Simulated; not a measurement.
Input and command of a calculation (plane waves; scalar-relativistic PAW potentials unless the input names others):

```yaml
crystal:
  lattice:
    - [-3.0783296141, 3.0783296141, 3.0783296141]
    - [3.0783296141, -3.0783296141, 3.0783296141]
    - [3.0783296141, 3.0783296141, -3.0783296141]
  atoms:
    - { symbol: Cs, position: [0.0, 0.0, 0.0] }
basis:
  ecutwfc: 420
  ecutrho_ratio: 1
kpoints:
  mp_grid: { grid: [10, 10, 10] }
hamiltonian:
  xc: pbe
scf:
  occupations: { method: gaussian, width: 0.1 }
  max_iter: 100
output:
  forces: true
  eigenvalues: true
  stress: true
```

```bash
dft run input.yaml --threads 4 --pin off --max-ram 9216MiB --backend cpu --events-out ev --progress --plain --runs-dir out
```

Abridged log:
```
Pseudopotentials: kind: paw
Pseudopotential: Cs, paw, valence charge 9, recommended cutoff 420 eV (normal)
Functional definition: PBE
Crystal: 1 atom, lattice volume = 116.682 Å³
Basis set: ecut = 420 eV, 2243 PW (Γ), exchange–correlation on 60×60×60 points (8 copies of the dense FFT grid, shifted against one another)
Bands: 9, of which v1, the nominal top of the filled ones, is band 5 counted from 1 (4 counted from 0)
Symmetry: 48 space group operations
Space group: Im-3m (ITA 229), of the structure as read, at distance tolerance 4.9e-5 Å
k-points: 47 of 1000
Initial density: superposition of atomic densities (neutral atoms: chi_scale 0, normalization atom), corrected by the library's trained network
Initial wavefunctions: pseudopotential atomic-orbital guess
Functional: x = pbe(κ = 0.804, μ = 0.21951497), c = pbe(β = 0.06672455)
SCF iter   1: F=—  HF=-5670.805749 eV  |F-HF|=—  |Δ(HF+E_count)|=         —  Δρ=5.87e-4  dr2=1.59e-4  ethr=1.77e-3  ⟨swp⟩=6.0  Hψ=3430  notcnv=0
SCF iter   2: F=—  HF=-5670.807149 eV  |F-HF|=—  |Δ(HF+E_count)|=   1.40e-3  Δρ=4.62e-4  dr2=1.37e-4  ethr=1.77e-6  ⟨swp⟩=3.2  Hψ=1197  notcnv=0
SCF iter   3: F=—  HF=-5670.808219 eV  |F-HF|=—  |Δ(HF+E_count)|=   1.07e-3  Δρ=7.59e-5  dr2=1.81e-5  ethr=1.52e-6  ⟨swp⟩=3.0  Hψ=679  notcnv=0
SCF iter   4: F=—  HF=-5670.808248 eV  |F-HF|=—  |Δ(HF+E_count)|=   2.91e-5  Δρ=3.66e-5  dr2=5.76e-6  ethr=2.02e-7  ⟨swp⟩=2.0  Hψ=628  notcnv=0
SCF iter   5: F=—  HF=-5670.808253 eV  |F-HF|=—  |Δ(HF+E_count)|=   4.08e-6  Δρ=1.70e-5  dr2=4.64e-7  ethr=6.40e-8  ⟨swp⟩=2.0  Hψ=590  notcnv=0
SCF iter   6: F=-5670.808253 eV  HF=-5670.808253 eV  |F-HF|=1.97e-8  |Δ(HF+E_count)|=   4.02e-7  Δρ=3.15e-6  dr2=9.19e-9  ethr=1.11e-9  ⟨swp⟩=4.0  Hψ=1878  notcnv=0
SCF 1 converged in 6 iterations: F = -5670.808253 eV  dr2 = 9.19e-9
SCF converged after 6 iterations
Free energy (F): -5670.808253 eV
Harris-Foulkes:  -5670.808253 eV  (|F-HF|=1.97e-8)
Internal energy: -5670.798964 eV  (E = F + TS)
E sigma→0 (E₀):  -5670.803608 eV
Entropy (-TS):   -0.009289 eV (-9.289 meV/atom)
Fermi energy:    2.213857 eV
--- Forces (eV/Å), atoms counted from 1 ---
  atom   1  Cs     0.00000000     0.00000000     0.00000000
--- Stress (GPa, compression-positive) ---
        0.297891       0.000000       0.000000
        0.000000       0.297891       0.000000
        0.000000       0.000000       0.297891
  P = ⅓ Tr σ = 0.2979 GPa (2.979 kbar)
```

Q: Find the fault.

A: The fault is a density cutoff too low for products of the waves, which reach up to 4 times the waves' cutoff (basis.ecutrho_ratio: not typed → 1, the first being the value of the sound run). Setting it back cures it. The log, from which this was withheld above, says: «Warning: basis.ecutrho_ratio = 1 (ecutrho = 420 eV) is below the records' recommended 1680 eV» «settings of this run that can trade accuracy for cost: basis.ecutrho_ratio < 4. Do not mix this run's numbers with those of runs without the same settings; the input reference describes each key» The run converged all the same, with an energy at zero smearing 43.45 meV/atom below the reference's, pressure 0.30 GPa, largest force 0.000 eV/Å, no gap on the mesh, so convergence alone doesn't show that an input is right. A reference run on usual settings, whose relaxation ended at this geometry, converged, and the end of its own relaxation has pressure 0.01 GPa, largest force 0.000 eV/Å, no gap on the mesh.

Time: 0.44 s on 4 threads of AMD EPYC 9R45 96-Core Processor (Zen 5), on a shared host, peak memory 0.47 GiB.